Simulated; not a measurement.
Input and command of a calculation (plane waves; scalar-relativistic PAW potentials unless the input names others):

```yaml
crystal:
  lattice:
    - [-5.5752353397, -3.2188636242, 4.9190313808]
    - [5.5752353397, -3.2188636242, 4.9190313808]
    - [0.0, 6.4377272484, 4.9190313808]
  atoms:
    - { symbol: In, position: [0.6437840843, 0.6429094069, 0.6420507178] }
    - { symbol: In, position: [0.1441552816, 0.1423640739, 0.6433036234] }
    - { symbol: In, position: [0.1422402618, 0.6404509215, 0.1448754413] }
    - { symbol: In, position: [0.6408188121, 0.1451248452, 0.1478503996] }
    - { symbol: In, position: [0.8551245587, 0.8595490785, 0.8577597382] }
    - { symbol: In, position: [0.3566963766, 0.3576359261, 0.8558447184] }
    - { symbol: In, position: [0.3579492822, 0.8570905931, 0.3562159157] }
    - { symbol: In, position: [0.8521496004, 0.3548751548, 0.3591811879] }
    - { symbol: In, position: [0.3647690248, 0.3574074839, 0.3612235228] }
    - { symbol: In, position: [0.8574893352, 0.8584198628, 0.3562152068] }
    - { symbol: In, position: [0.8560621232, 0.3547296338, 0.8546618566] }
    - { symbol: In, position: [0.3565839664, 0.8564700708, 0.8589070942] }
    - { symbol: In, position: [0.1453381434, 0.1452703662, 0.1439378768] }
    - { symbol: In, position: [0.6437847932, 0.6415801372, 0.1425106648] }
    - { symbol: In, position: [0.6387764772, 0.1425925161, 0.6352309752] }
    - { symbol: In, position: [0.1410929058, 0.6435299292, 0.6434160336] }
    - { symbol: "N", position: [0.6061282315, 0.25, 0.3938717685] }
    - { symbol: O, position: [0.1021717917, 0.7503182278, 0.3990641099] }
    - { symbol: O, position: [0.1006954296, 0.25, 0.8993045704] }
    - { symbol: O, position: [0.6009358901, 0.7496817722, 0.8978282083] }
    - { symbol: O, position: [0.2484033197, 0.399922884, 0.6043188315] }
    - { symbol: O, position: [0.7518379082, 0.8963728752, 0.6030726709] }
    - { symbol: O, position: [0.7541843424, 0.4026895709, 0.0954346436] }
    - { symbol: O, position: [0.2496999545, 0.898141068, 0.1020369238] }
    - { symbol: O, position: [0.3969273291, 0.6036271248, 0.2481620918] }
    - { symbol: O, position: [0.9045653564, 0.0973104291, 0.2458156576] }
    - { symbol: O, position: [0.8979630762, 0.601858932, 0.7503000455] }
    - { symbol: O, position: [0.3956811685, 0.100077116, 0.7515966803] }
    - { symbol: O, position: [0.3982098308, 0.75, 0.6017901692] }
    - { symbol: O, position: [0.9025550418, 0.2487692994, 0.605716429] }
    - { symbol: O, position: [0.899927806, 0.75, 0.100072194] }
    - { symbol: O, position: [0.394283571, 0.2512307006, 0.0974449582] }
    - { symbol: O, position: [0.6006087353, 0.4007115854, 0.7506524009] }
    - { symbol: O, position: [0.1007861872, 0.8976978261, 0.751026977] }
    - { symbol: O, position: [0.1007743133, 0.3983642222, 0.256716798] }
    - { symbol: O, position: [0.6019173126, 0.8935472821, 0.2466754467] }
    - { symbol: O, position: [0.7533245533, 0.6064527179, 0.3980826874] }
    - { symbol: O, position: [0.2493475991, 0.0992884146, 0.3993912647] }
    - { symbol: O, position: [0.248973023, 0.6023021739, 0.8992138128] }
    - { symbol: O, position: [0.743283202, 0.1016357778, 0.8992256867] }
  host:
    lattice:
      - [2.7876176699, 1.6094318121, 4.9190313808]
      - [-2.7876176699, 1.6094318121, 4.9190313808]
      - [0.0, -3.2188636242, 4.9190313808]
    atoms:
      - { symbol: In, position: [0.6427970984, 0.6427970984, 0.6427970984] }
      - { symbol: In, position: [0.8572029016, 0.8572029016, 0.8572029016] }
      - { symbol: In, position: [0.3572029016, 0.3572029016, 0.3572029016] }
      - { symbol: In, position: [0.1427970984, 0.1427970984, 0.1427970984] }
      - { symbol: O, position: [0.0465672017, 0.75, 0.4534327983] }
      - { symbol: O, position: [0.75, 0.4534327983, 0.0465672017] }
      - { symbol: O, position: [0.4534327983, 0.0465672017, 0.75] }
      - { symbol: O, position: [0.9534327983, 0.25, 0.5465672017] }
      - { symbol: O, position: [0.5465672017, 0.9534327983, 0.25] }
      - { symbol: O, position: [0.25, 0.5465672017, 0.9534327983] }
total_charge: -1
basis:
  ecutwfc: 420
  xc_grid: 2
kpoints:
  mp_grid: { grid: [2, 2, 2], shift: [0.5, 0.5, 0.5] }
hamiltonian:
  xc: pbe
scf:
  OCCUPATIONS: { method: gaussian, width: 0.01 }
  max_iter: 75
output:
  forces: true
  eigenvalues: true
```

```bash
dft run input.yaml --threads 4 --pin off --max-ram 10240MiB --backend cpu --events-out ev --progress --plain --runs-dir out
```

**Question.** What will the program do with this input?

**Answer.** The program refuses it, because of a misspelt key (the key scf.occupations typed as OCCUPATIONS). With the key spelt rightly it is accepted.

Abridged log:
```
Error: YAML parse error: error: line 72 column 3: unknown field `OCCUPATIONS`, expected one of max_iter, algorithm, n_extra_bands, self_checks, convergence, lower_state_search, omitted_lower_state_checks, lower_solution_reach, mixing, occupations, eigensolver, initial_density, exx
  --> <input>:72:3
   |
70 |   xc: pbe
71 | scf:
72 |   OCCUPATIONS: { method: gaussian, width: 0.01 }
   |   ^ unknown field `OCCUPATIONS`, expected one of max_iter, algorithm, n_extra_bands, self_checks, convergence, lower_state_search, omitted_lower_state_checks, lower_solution_reach, mixing, occupations, eigensolver, initial_density, exx
73 |   max_iter: 75
74 | output:
   |
```